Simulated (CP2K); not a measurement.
# MnRh (Pm-3m) in CP2K: further runs

Runs on MnRh. Level: LDA. Tasks: single point, equation of state.

All numbers are computed with CP2K 2026.2; they aren't measurements. Logs are shortened: lines on timing, memory, paths and dates and some standing lists are left out, and cuts for length are marked.

### 1 Starting point

It takes space group Pm-3m (No. 221, cubic). The conventional cell has a = 3.044 Å, b = 3.044 Å, c = 3.044 Å, α = 90.00°, β = 90.00°, γ = 90.00°. Rh (site symmetry m-3m) has 8 Mn at 2.64 Å as nearest neighbours. Around Mn (site symmetry m-3m) lie 8 Rh at 2.64 Å.

### 2 Single point, LDA, collinear spin, ferromagnetic start, 14.10 Å³/atom

Input file mnrh_eos.inp:

```
&GLOBAL
  PROJECT mnrh_eos
  RUN_TYPE ENERGY_FORCE
  PRINT_LEVEL LOW
&END GLOBAL
&FORCE_EVAL
  METHOD QS
  STRESS_TENSOR ANALYTICAL
  &DFT
    BASIS_SET_FILE_NAME BASIS_MOLOPT_UZH
    BASIS_SET_FILE_NAME BASIS_MOLOPT_UCL
    POTENTIAL_FILE_NAME GTH_POTENTIALS
    UKS T
    MULTIPLICITY 7
    &MGRID
      CUTOFF 500
      REL_CUTOFF 60
      NGRIDS 5
    &END MGRID
    &QS
      METHOD GPW
      EPS_DEFAULT 1.0E-10
    &END QS
    &KPOINTS
      SCHEME MONKHORST-PACK 9 9 9
      GAMMA_CENTERED T
      SYMMETRY T
      SYMMETRY_BACKEND SPGLIB
    &END KPOINTS
    &SCF
      SCF_GUESS ATOMIC
      EPS_SCF 1.0E-6
      MAX_SCF 150
      ADDED_MOS 16 22
      CHOLESKY OFF
      EPS_EIGVAL 1.0E-7
      &DIAGONALIZATION ON
        ALGORITHM STANDARD
      &END DIAGONALIZATION
      &MIXING ON
        METHOD PULAY_MIXING
        ALPHA 0.4
        BETA 1.5
        NBUFFER 6
      &END MIXING
      &SMEAR ON
        METHOD FERMI_DIRAC
        ELECTRONIC_TEMPERATURE [K] 1160.452
      &END SMEAR
    &END SCF
    &XC
      &XC_FUNCTIONAL
        &LDA_X
        &END LDA_X
        &LDA_C_PW
        &END LDA_C_PW
      &END XC_FUNCTIONAL
    &END XC
    &PRINT
      &KPOINTS ON
      &END KPOINTS
      &MULLIKEN ON
      &END MULLIKEN
      &MO ON
        ENERGIES T
        OCCUPATION_NUMBERS T
        &EACH
          QS_SCF 0
        &END EACH
        ADD_LAST NUMERIC
      &END MO
    &END PRINT
  &END DFT
  &SUBSYS
    &CELL
      A 3.0440000000 0.0000000000 0.0000000000
      B 0.0000000000 3.0440000000 0.0000000000
      C 0.0000000000 0.0000000000 3.0440000000
      PERIODIC XYZ
    &END CELL
    &COORD
      Rh  1.5220000000 1.5220000000 1.5220000000
      Mn  0.0000000000 0.0000000000 0.0000000000
    &END COORD
    &KIND Rh
      BASIS_SET TZVP-MOLOPT-PBE-GTH-q17
      POTENTIAL GTH-PADE-q17
      MAGNETIZATION 0.6
    &END KIND
    &KIND Mn
      BASIS_SET TZVP-MOLOPT-SR-GTH-q15
      POTENTIAL GTH-PADE-q15
      MAGNETIZATION 4.0
    &END KIND
    &PRINT
      &ATOMIC_COORDINATES ON
      &END ATOMIC_COORDINATES
      &CELL ON
      &END CELL
    &END PRINT
  &END SUBSYS
  &PRINT
    &FORCES ON
    &END FORCES
    &STRESS_TENSOR ON
    &END STRESS_TENSOR
  &END PRINT
&END FORCE_EVAL
```

Potentials or basis: GTH_POTENTIALS Rh GTH-PADE-q17, Mn GTH-PADE-q15; TZVP-MOLOPT-PBE-GTH, TZVP-MOLOPT-SR-GTH basis.

The run is started by

```bash
> OMP_NUM_THREADS=1 cp2k.psmp -i mnrh_eos.inp -o mnrh_eos.out
```

mnrh_eos.out:

```text

 CP2K| version string:                                       CP2K version 2026.2
 CP2K| Input file name                                              mnrh_eos.inp

 GLOBAL| Force Environment number                                              1
 GLOBAL| Basis set file name                                    BASIS_MOLOPT_UZH
 GLOBAL| Potential file name                                      GTH_POTENTIALS
 GLOBAL| MM Potential file name                                     MM_POTENTIAL
 GLOBAL| Coordinate file name                                      __STD_INPUT__
 GLOBAL| Method name                                                        CP2K
 GLOBAL| Project name                                                   mnrh_eos
 GLOBAL| Run type                                                   ENERGY_FORCE
 GLOBAL| FFT library                                                       FFTW3
 GLOBAL| Diagonalization library                                       ScaLAPACK
 GLOBAL| Cholesky decomposition library                                ScaLAPACK
 GLOBAL| DGEMM library                                                      BLAS
 GLOBAL| Direct generalized diagonalization requested                          F
 GLOBAL| Matrix multiplication library                                 ScaLAPACK
 GLOBAL| Global print level                                                  LOW
 GLOBAL| Total number of message passing processes                             1
 GLOBAL| Number of threads for this process                                    1
 GLOBAL| CPU model name                                                  UNKNOWN

 CELL| Volume [angstrom^3]:                                            28.205509
 CELL| Vector a [angstrom]:       3.044     0.000     0.000   |a| =     3.044000
 CELL| Vector b [angstrom]:       0.000     3.044     0.000   |b| =     3.044000
 CELL| Vector c [angstrom]:       0.000     0.000     3.044   |c| =     3.044000
 CELL| Angle (b,c), alpha [degree]:                                    90.000000
 CELL| Angle (a,c), beta  [degree]:                                    90.000000
 CELL| Angle (a,b), gamma [degree]:                                    90.000000
 CELL| Numerically orthorhombic:                                             YES
 CELL| Periodicity                                                           XYZ

 CELL_REF| Volume [angstrom^3]:                                        28.205509
 CELL_REF| Vector a [angstrom     3.044     0.000     0.000   |a| =     3.044000
 CELL_REF| Vector b [angstrom     0.000     3.044     0.000   |b| =     3.044000
 CELL_REF| Vector c [angstrom     0.000     0.000     3.044   |c| =     3.044000
 CELL_REF| Angle (b,c), alpha [degree]:                                90.000000
 CELL_REF| Angle (a,c), beta  [degree]:                                90.000000
 CELL_REF| Angle (a,b), gamma [degree]:                                90.000000
 CELL_REF| Numerically orthorhombic:                                         YES
 CELL_REF| Periodicity                                                       XYZ

[... 8 lines left out ...]
 TOTAL NUMBERS AND MAXIMUM NUMBERS

  Total number of            - Atomic kinds:                                   2
                             - Atoms:                                          2
                             - Shell sets:                                     2
                             - Shells:                                        22
                             - Primitive Cartesian functions:                 13
                             - Cartesian basis functions:                     82
                             - Spherical basis functions:                     70

  Maximum angular momentum of- Orbital basis functions:                        3
                             - Local part of the GTH pseudopotential:          2
                             - Non-local part of the GTH pseudopotential:      4

 MODULE QUICKSTEP: ATOMIC COORDINATES IN ANGSTROM

[... 31 lines left out ...]
     8 Pulay/Diag. 0.40E+00    9.5     0.00128034      -214.2190103719  1.32E-02
     9 Pulay/Diag. 0.40E+00    9.6     0.00075003      -214.2006234087  1.84E-02
    10 Pulay/Diag. 0.40E+00    9.5     0.00049740      -214.1886099016  1.20E-02
    11 Pulay/Diag. 0.40E+00    9.6     0.00024229      -214.1888518346 -2.42E-04
    12 Pulay/Diag. 0.40E+00    9.5     0.00007622      -214.1916229941 -2.77E-03
    13 Pulay/Diag. 0.40E+00    9.6     0.00001808      -214.1909981215  6.25E-04
    14 Pulay/Diag. 0.40E+00    9.5     0.00000360      -214.1911858064 -1.88E-04
    15 Pulay/Diag. 0.40E+00    9.5     0.00000040      -214.1911474379  3.84E-05

  *** SCF run converged in    15 steps ***

  Electronic density on regular grids:        -31.9999999996        0.0000000004
  Core density on regular grids:               31.9999999990       -0.0000000010
  Total charge density on r-space grids:       -0.0000000006
  Total charge density g-space grids:          -0.0000000006

  Overlap energy of the core charge distribution:               0.00000000000000
  Self energy of the core charge distribution:               -368.00213263469686
  Core Hamiltonian energy:                                     94.63539404713798
  Hartree energy:                                              81.81869403492533
  Exchange-correlation energy:                                -22.64089698454356
  Electronic entropic energy:                                  -0.00220590478778
  Fermi energy:                                                 0.50369867837635

  Total energy:                                              -214.19114743790757
  Total energy (extrapolated to T->0):                       -214.19004448551368

 MO| ALPHA EIGENVALUES AND OCCUPATION NUMBERS FOR K POINT 1
 MO|
 MO|  Index      Eigenvalue [a.u.]        Eigenvalue [eV]             Occupation
 MO|      1              -2.468814             -67.179852               1.000000
 MO|      2              -2.357434             -64.149049               1.000000
 MO|      3              -1.302076             -35.431299               1.000000
 MO|      4              -1.302002             -35.429263               1.000000
 MO|      5              -1.302002             -35.429263               1.000000
 MO|      6              -1.193270             -32.470522               1.000000
[... 560 lines left out ...]
 MO|     34               1.913094              52.057928               0.000000
 MO|     35               1.973340              53.697320               0.000000
 MO| Sum:                                                              13.998630
 MO| E(Fermi):            0.503699 a.u.         13.706338 eV

 [... the levels of further k-points ...]

  Integrated spin density:                                          4.0839863202
  Integrated absolute spin density:                                 4.1166061092

 !-----------------------------------------------------------------------------!
                     Mulliken Population Analysis

 #  Atom  Element  Kind  Atomic population (alpha,beta) Net charge  Spin moment
       1     Rh       1         8.832177     8.547037    -0.379214     0.285140
       2     Mn       2         9.209816     5.410970     0.379214     3.798846
 # Total charge and spin       18.041993    13.958007    -0.000000     4.083986

 !-----------------------------------------------------------------------------!

 ENERGY| Total FORCE_EVAL ( QS ) energy [hartree]           -214.191142133526682

 FORCES| Atomic forces [hartree/bohr]
 FORCES|   Atom     x               y               z               |f|
 FORCES|      1 -3.52631804E-11 -3.53767943E-11 -3.51630476E-11   6.10855906E-11
 FORCES|      2  3.16325446E-09  3.16337213E-09  3.16315711E-09   5.47892918E-09
 FORCES| Sum     3.12799128E-09  3.12799534E-09  3.12799407E-09
 FORCES| Total atomic force                                       5.41784378E-09

 STRESS| Analytical stress tensor [bar]
 STRESS|                        x                   y                   z
 STRESS|      x       -1.91596275968E+05   1.82489348194E-03   1.82405646593E-03
 STRESS|      y        1.82489348194E-03  -1.91596275709E+05   1.82476280423E-03
 STRESS|      z        1.82405646593E-03   1.82476280423E-03  -1.91596275805E+05
 STRESS| 1/3 Trace                                            -1.91596275827E+05
 STRESS| Determinant                                          -7.03333315458E+15

 STRESS| Eigenvectors and eigenvalues of the analytical stress tensor [bar]
 STRESS|                        1                   2                   3
 STRESS| Eigenvalues  -1.91596277728E+05  -1.91596277577E+05  -1.91596272176E+05
 STRESS|      x           0.812815416948      0.151508533728      0.562473343528
 STRESS|      y          -0.266050552559     -0.762438733982      0.589834112617
 STRESS|      z          -0.518216365484      0.629072604023      0.579413028343
```

Wall time 2.8 min (1 thread of Arm Neoverse V2, shared host); peak memory 0.46 GiB.

Results:

- Free energy: -5828.4374 eV
- Pressure: -19.2 GPa
- Net moment: 4.08 μB per cell
- Absolute moment: 4.12 μB per cell
- Site moments: Rh +0.29; Mn +3.80 μB
- Mulliken charges: Rh -0.38; Mn +0.38 e

Caveat: Mulliken charges move with the basis; the basis of atomic orbitals isn't converged, which shifts pressures, moduli and gaps.

### 3 Single point, LDA, collinear spin, ferromagnetic start, 13.82 Å³/atom (volume scaled by 0.98)

Changes to mnrh_eos.inp since step 2:

```diff
@@ -14,2 +14,3 @@
     MULTIPLICITY 7
+    WFN_RESTART_FILE_NAME previous-RESTART.kp
     &MGRID
@@ -30,3 +31,3 @@
     &SCF
-      SCF_GUESS ATOMIC
+      SCF_GUESS RESTART
       EPS_SCF 1.0E-6
@@ -75,5 +76,5 @@
     &CELL
-      A 3.0440000000 0.0000000000 0.0000000000
-      B 0.0000000000 3.0440000000 0.0000000000
-      C 0.0000000000 0.0000000000 3.0440000000
+      A 3.0235698542 0.0000000000 0.0000000000
+      B 0.0000000000 3.0235698542 0.0000000000
+      C 0.0000000000 0.0000000000 3.0235698542
       PERIODIC XYZ
@@ -81,3 +82,3 @@
     &COORD
-      Rh  1.5220000000 1.5220000000 1.5220000000
+      Rh  1.5117849271 1.5117849271 1.5117849271
       Mn  0.0000000000 0.0000000000 0.0000000000
```

Potentials or basis: GTH_POTENTIALS Rh GTH-PADE-q17, Mn GTH-PADE-q15; TZVP-MOLOPT-PBE-GTH, TZVP-MOLOPT-SR-GTH basis.

The run is started by

```bash
> OMP_NUM_THREADS=1 cp2k.psmp -i mnrh_eos.inp -o mnrh_eos.out
```

Run time: 5.2 min. Hardware: 1 thread of Arm Neoverse V2, shared host; peak memory 0.47 GiB.

Results (log left out):

```
Free energy      : -5828.5000 eV
Pressure         : -16.3 GPa
Net moment       : 4.07 μB per cell
Absolute moment  : 4.10 μB per cell
Site moments     : Rh +0.31; Mn +3.76 μB
Mulliken charges : Rh -0.38; Mn +0.38 e
```

Caveat: Mulliken charges move with the basis; the basis of atomic orbitals isn't converged, which shifts pressures, moduli and gaps.

### 4 Single point, LDA, collinear spin, ferromagnetic start, 14.38 Å³/atom (volume scaled by 1.02)

Changes to mnrh_eos.inp since step 3:

```diff
@@ -76,5 +76,5 @@
     &CELL
-      A 3.0235698542 0.0000000000 0.0000000000
-      B 0.0000000000 3.0235698542 0.0000000000
-      C 0.0000000000 0.0000000000 3.0235698542
+      A 3.0641595279 0.0000000000 0.0000000000
+      B 0.0000000000 3.0641595279 0.0000000000
+      C 0.0000000000 0.0000000000 3.0641595279
       PERIODIC XYZ
@@ -82,3 +82,3 @@
     &COORD
-      Rh  1.5117849271 1.5117849271 1.5117849271
+      Rh  1.5320797639 1.5320797639 1.5320797639
       Mn  0.0000000000 0.0000000000 0.0000000000
```

The run is started by

```bash
> OMP_NUM_THREADS=1 cp2k.psmp -i mnrh_eos.inp -o mnrh_eos.out
```

It took 3.9 min on 1 thread of Arm Neoverse V2, shared host; peak memory 0.45 GiB.

The run converged. Its results:

| Property | Result |
| --- | --- |
| Free energy | -5828.3655 eV |
| Pressure | -21.6 GPa |
| Net moment | 4.09 μB per cell |
| Absolute moment | 4.13 μB per cell |
| Site moments | Rh +0.26; Mn +3.83 μB |
| Mulliken charges | Rh -0.38; Mn +0.38 e |

Caveat: Mulliken charges move with the basis; the basis of atomic orbitals isn't converged, which shifts pressures, moduli and gaps.

### 5 Single point, LDA, collinear spin, ferromagnetic start, 13.54 Å³/atom (volume scaled by 0.96)

Changes to mnrh_eos.inp since step 4:

```diff
@@ -76,5 +76,5 @@
     &CELL
-      A 3.0641595279 0.0000000000 0.0000000000
-      B 0.0000000000 3.0641595279 0.0000000000
-      C 0.0000000000 0.0000000000 3.0641595279
+      A 3.0028598217 0.0000000000 0.0000000000
+      B 0.0000000000 3.0028598217 0.0000000000
+      C 0.0000000000 0.0000000000 3.0028598217
       PERIODIC XYZ
@@ -82,3 +82,3 @@
     &COORD
-      Rh  1.5320797639 1.5320797639 1.5320797639
+      Rh  1.5014299108 1.5014299108 1.5014299108
       Mn  0.0000000000 0.0000000000 0.0000000000
```

The run is started by

```bash
> OMP_NUM_THREADS=1 cp2k.psmp -i mnrh_eos.inp -o mnrh_eos.out
```

It took 4.6 min on 1 thread of Arm Neoverse V2, shared host; peak memory 0.48 GiB.

It converged, with:

* Free energy: -5828.5518 eV
* Pressure: -13.1 GPa
* Net moment: 4.06 μB per cell
* Absolute moment: 4.09 μB per cell
* Site moments: Rh +0.33; Mn +3.73 μB
* Mulliken charges: Rh -0.38; Mn +0.38 e

Caveat: Mulliken charges move with the basis; the basis of atomic orbitals isn't converged, which shifts pressures, moduli and gaps.

### 6 Single point, LDA, collinear spin, ferromagnetic start, 14.67 Å³/atom (volume scaled by 1.04)

Changes to mnrh_eos.inp since step 5:

```diff
@@ -76,5 +76,5 @@
     &CELL
-      A 3.0028598217 0.0000000000 0.0000000000
-      B 0.0000000000 3.0028598217 0.0000000000
-      C 0.0000000000 0.0000000000 3.0028598217
+      A 3.0840572252 0.0000000000 0.0000000000
+      B 0.0000000000 3.0840572252 0.0000000000
+      C 0.0000000000 0.0000000000 3.0840572252
       PERIODIC XYZ
@@ -82,3 +82,3 @@
     &COORD
-      Rh  1.5014299108 1.5014299108 1.5014299108
+      Rh  1.5420286126 1.5420286126 1.5420286126
       Mn  0.0000000000 0.0000000000 0.0000000000
```

Potentials or basis: GTH_POTENTIALS Rh GTH-PADE-q17, Mn GTH-PADE-q15; TZVP-MOLOPT-PBE-GTH, TZVP-MOLOPT-SR-GTH basis.

The run is started by

```bash
> OMP_NUM_THREADS=1 cp2k.psmp -i mnrh_eos.inp -o mnrh_eos.out
```

Run time: 5.2 min. Hardware: 1 thread of Arm Neoverse V2, shared host; peak memory 0.45 GiB.

It converged, with:

```yaml
Free_energy: -5828.2854 eV
Pressure: -23.8 GPa
Net_moment: 4.10 μB per cell
Absolute_moment: 4.14 μB per cell
Site_moments: Rh +0.24; Mn +3.87 μB
Mulliken_charges: Rh -0.38; Mn +0.38 e
```

Caveat: Mulliken charges move with the basis; the basis of atomic orbitals isn't converged, which shifts pressures, moduli and gaps.

### 7 Single point, LDA, collinear spin, ferromagnetic start, 13.26 Å³/atom (volume scaled by 0.94)

Changes to mnrh_eos.inp since step 6:

```diff
@@ -76,5 +76,5 @@
     &CELL
-      A 3.0840572252 0.0000000000 0.0000000000
-      B 0.0000000000 3.0840572252 0.0000000000
-      C 0.0000000000 0.0000000000 3.0840572252
+      A 2.9818601149 0.0000000000 0.0000000000
+      B 0.0000000000 2.9818601149 0.0000000000
+      C 0.0000000000 0.0000000000 2.9818601149
       PERIODIC XYZ
@@ -82,3 +82,3 @@
     &COORD
-      Rh  1.5420286126 1.5420286126 1.5420286126
+      Rh  1.4909300574 1.4909300574 1.4909300574
       Mn  0.0000000000 0.0000000000 0.0000000000
```

The run is started by

```bash
> OMP_NUM_THREADS=1 cp2k.psmp -i mnrh_eos.inp -o mnrh_eos.out
```

Run time: 4.9 min. Hardware: 1 thread of Arm Neoverse V2, shared host; peak memory 0.49 GiB.

It converged, with:

* Free energy: -5828.5915 eV
* Pressure: -9.4 GPa
* Net moment: 4.04 μB per cell
* Absolute moment: 4.07 μB per cell
* Site moments: Rh +0.35; Mn +3.69 μB
* Mulliken charges: Rh -0.38; Mn +0.38 e

Caveat: Mulliken charges move with the basis; the basis of atomic orbitals isn't converged, which shifts pressures, moduli and gaps.

### 8 Single point, LDA, collinear spin, ferromagnetic start, 14.95 Å³/atom (volume scaled by 1.06)

Changes to mnrh_eos.inp since step 7:

```diff
@@ -76,5 +76,5 @@
     &CELL
-      A 2.9818601149 0.0000000000 0.0000000000
-      B 0.0000000000 2.9818601149 0.0000000000
-      C 0.0000000000 0.0000000000 2.9818601149
+      A 3.1037014315 0.0000000000 0.0000000000
+      B 0.0000000000 3.1037014315 0.0000000000
+      C 0.0000000000 0.0000000000 3.1037014315
       PERIODIC XYZ
@@ -82,3 +82,3 @@
     &COORD
-      Rh  1.4909300574 1.4909300574 1.4909300574
+      Rh  1.5518507158 1.5518507158 1.5518507158
       Mn  0.0000000000 0.0000000000 0.0000000000
```

The run is started by

```bash
> OMP_NUM_THREADS=1 cp2k.psmp -i mnrh_eos.inp -o mnrh_eos.out
```

It took 5.9 min on 1 thread of Arm Neoverse V2, shared host; peak memory 0.43 GiB.

Results (log left out):

- Free energy: -5828.1983 eV
- Pressure: -25.6 GPa
- Net moment: 4.12 μB per cell
- Absolute moment: 4.16 μB per cell
- Site moments: Rh +0.22; Mn +3.90 μB
- Mulliken charges: Rh -0.38; Mn +0.38 e

Caveat: Mulliken charges move with the basis; the basis of atomic orbitals isn't converged, which shifts pressures, moduli and gaps.

### 9 Equation of state, LDA, collinear spin, ferromagnetic start

Potentials or basis: GTH_POTENTIALS Rh GTH-PADE-q17, Mn GTH-PADE-q15; TZVP-MOLOPT-PBE-GTH, TZVP-MOLOPT-SR-GTH basis.

This step only gathers the single runs of the series.

What came out:

```yaml
Equilibrium_volume: "12.68 Å³/atom (rough: see the caveat)"
Bulk_modulus: 234 GPa (rough)
```

Energy against volume, from the lowest point:
| volume (Å³/atom) | energy (meV/atom) |
| --- | --- |
| 13.257 | 0.00 |
| 13.539 | 19.84 |
| 13.821 | 45.78 |
| 14.103 | 77.06 |
| 14.385 | 113.02 |
| 14.667 | 153.06 |
| 14.949 | 196.62 |

Caveat: the minimum lies near or beyond the end of the volumes run; the basis of atomic orbitals isn't converged, which shifts pressures, moduli and gaps.
